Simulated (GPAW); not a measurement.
Wanted: an ASE script for a GPAW 26.7.0 run.

| Property | Result |
| --- | --- |
| Task | equation of state |
| Functional | PBE |
| Potentials or basis | GPAW PAW data sets (gpaw-data 1.2.1) |
| Cutoff | 600 eV |
| Basis | pw |
| k mesh | 6 × 6 × 6 |
| Occupations | fermi-dirac, width 0.05 eV |
| Spin | no spin polarisation |
| Maxiter | 150 |
| Eos scales | [0.94, 0.96, 0.98, 1.0, 1.02, 1.04, 1.06] |

The system is HgTe (Coloradoite).

```xyz
2
Lattice="0.0000 3.2145 3.2145 3.2145 0.0000 3.2145 3.2145 3.2145 0.0000" Properties=species:S:1:pos:R:3 pbc="T T T"
Hg    0.0000    0.0000    0.0000
Te    1.6073    1.6073    1.6073
```

One way to write it, as run:

run.py

```python
from ase.eos import EquationOfState
from ase.io import Trajectory
from ase.spacegroup import crystal
from ase.units import GPa
from gpaw import GPAW, PW

# Hg 4a
# Te 4c
atoms = crystal(['Hg', 'Te'],
                basis=[[0.0, 0.0, 0.0],
                       [0.25, 0.25, 0.25]],
                spacegroup=216, setting=1,  # F-43m
                cellpar=[6.429, 6.429, 6.429, 90.0, 90.0, 90.0],
                primitive_cell=True)

traj = Trajectory('eos.traj', 'w')
volumes, energies = [], []
for x in [0.94, 0.96, 0.98, 1.0, 1.02, 1.04, 1.06]:
    a = atoms.copy()
    a.set_cell(atoms.cell * x**(1 / 3), scale_atoms=True)
    calc = GPAW(mode=PW(600),
                xc='PBE',
                kpts={'size': (6, 6, 6), 'gamma': True},
                occupations={'name': 'fermi-dirac', 'width': 0.05},
                nbands=18,
                convergence={'density': 1e-05, 'energy': 1e-05},
                maxiter=150,
                txt=f'eos-{x:.2f}.txt')
    a.calc = calc
    energies.append(a.get_potential_energy(force_consistent=True))
    volumes.append(a.get_volume())
    p = -a.get_stress()[:3].mean() / GPa
    calc.write(f'eos-{x:.2f}.gpw')
    traj.write(a)
    print(f'{x:.2f} {volumes[-1]:10.4f} A^3 {energies[-1]:14.6f} eV {p:9.3f} GPa', flush=True)

v0, e0, B = EquationOfState(volumes, energies, eos='birchmurnaghan').fit()
print(f'V0 = {v0:.4f} A^3, E0 = {e0:.6f} eV, B0 = {B / GPa:.2f} GPa')
```

Potentials or basis: GPAW PAW data sets (gpaw-data 1.2.1), pw.

The run is started by

```console
$ OMP_NUM_THREADS=1 python run.py
```

Results of the run:

| Item | Value |
| --- | --- |
| Equilibrium volume | 36.79 Å³/atom (rough: see the caveat) |
| Bulk modulus | 35 GPa (rough) |

Caveat: the minimum lies near or beyond the end of the volumes run.

Run time: 58 s on 1 thread of Intel(R) Xeon(R) 6975P-C (Granite Rapids) (shared host), peak memory 0.26 GiB.
